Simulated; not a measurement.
# PbS: the effect of functional

PbS:

```
Pb S
1.0
     2.06953    1.19485    3.38145
    -2.06953    1.19485    3.38145
     0.00000   -2.38969    3.38145
Pb S
1 1
Cartesian
  0.0000 0.0000 9.9472
  0.0000 0.0000 4.8189
```

The cell is a database's computed one.

The cell isn't the ideal one: volume scaled by 0.94.

Alike in all runs:

* Program: an electronic-structure code
* Task: single point
* Potentials or basis: all-electron LAPW, scalar-relativistic
* Cutoff: 187 eV (chosen from the basis error)
* Basis error allowed: 0.001 eV/atom
* k mesh: 8 × 8 × 8
* Occupations: fermi-dirac, width 0.05 eV
* Spin: no spin polarisation

**Question.** One run gave: gap on the mesh 0.47 eV; pressure 4.1 GPa; largest force 0.05 eV/Å. Which functional did it use?
A. LDA
B. PBEsol
C. r2SCAN

**Answer.** C.

| functional | gap on the mesh (eV) | pressure (GPa) | largest force (eV/Å) |
| --- | --- | --- | --- |
| LDA | 0.13 | -0.3 | 0.03 |
| PBEsol | 0.14 | 1.6 | 0.04 |
| r2SCAN | 0.47 | 4.1 | 0.05 |

Caveats: spin-orbit coupling is left out, which as a rule narrows the gap of such compounds by several tenths of an eV.

A k mesh can miss the band edges.

Wall times with 2 atoms in the input: LDA single point, 14 s; PBEsol single point, 14 s; r2SCAN single point, 18 s. They ran on one thread of Intel Xeon Platinum 8488C (Sapphire Rapids). Each time covers all that its run computed. The hosts were shared, and the program was a development build.
